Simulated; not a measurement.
Crystal: CaSb2.

```
CELL_PARAMETERS angstrom
4.69673 0.00000 0.00000
0.00000 4.27080 0.00000
-2.02930 0.00000 8.76930
ATOMIC_POSITIONS crystal
Sb 0.95001 0.75000 0.38303
Sb 0.04999 0.25000 0.61697
Sb 0.19961 0.75000 0.98053
Sb 0.80039 0.25000 0.01947
Ca 0.59071 0.75000 0.71222
Ca 0.40929 0.25000 0.28778
```

The cell is a database's computed one.

```yaml
Program: an electronic-structure code
Task: relaxation of cell and atoms
Functional: PBE
Potentials_or_basis: built-in PAW
Cutoff: "420 eV (not typed: the program's choice for these potentials)"
k_mesh: 6 × 6 × 3
Occupations: fermi-dirac, width 0.05 eV
Spin: no spin polarisation
```

At the start: volume 29.32 Å³/atom.

Q: Where does the relaxation end?

A: It ends after 7 steps and the volume is 28.76 Å³/atom (-1.9 %); space group P2_1/m (No. 11, to 0.05 Å).

Step by step:
| step | energy change (eV) | largest force (eV/Å) | volume (Å³) |
| --- | --- | --- | --- |
| 1 | 0.0000 | 0.3353 | 175.90 |
| 2 | -0.0260 | 0.0863 | 175.27 |
| 3 | -0.0321 | 0.0258 | 173.98 |
| 4 | -0.0348 | 0.0434 | 173.03 |
| 5 | -0.0359 | 0.0276 | 172.84 |
| 6 | -0.0367 | 0.0076 | 172.57 |
| 7 | -0.0362 | 0.0077 | 172.57 |

Final structure:
```xyz
6
Lattice="4.6395 0.0000 -0.0616 0.0000 4.3148 0.0000 -2.1196 0.0000 8.6488" Properties=species:S:1:pos:R:3 pbc="T T T"
Sb    3.5729    3.2361    3.2265
Sb   -1.0530    1.0787    5.3608
Sb   -1.0337    3.2361    8.5106
Sb    3.5537    1.0787    0.0767
Ca    1.2731    3.2361    6.0874
Ca    1.2468    1.0787    2.4999
```

Caveat: the plane-wave basis is chosen anew once the cell has moved, so the energies of steps on either side of that aren't comparable.

Cost: the PBE cell relaxation behind this (6 atoms in its input) took 32 s (wall time) on 2 threads of Intel Xeon 6975P-C (Granite Rapids), with a peak memory of 0.65 GiB. Command: `dft run input.yaml --threads 2 --pin off --max-ram 5632MiB --backend cpu --events-out ev --progress --plain --runs-dir out`. The host was shared, and the program was a development build.
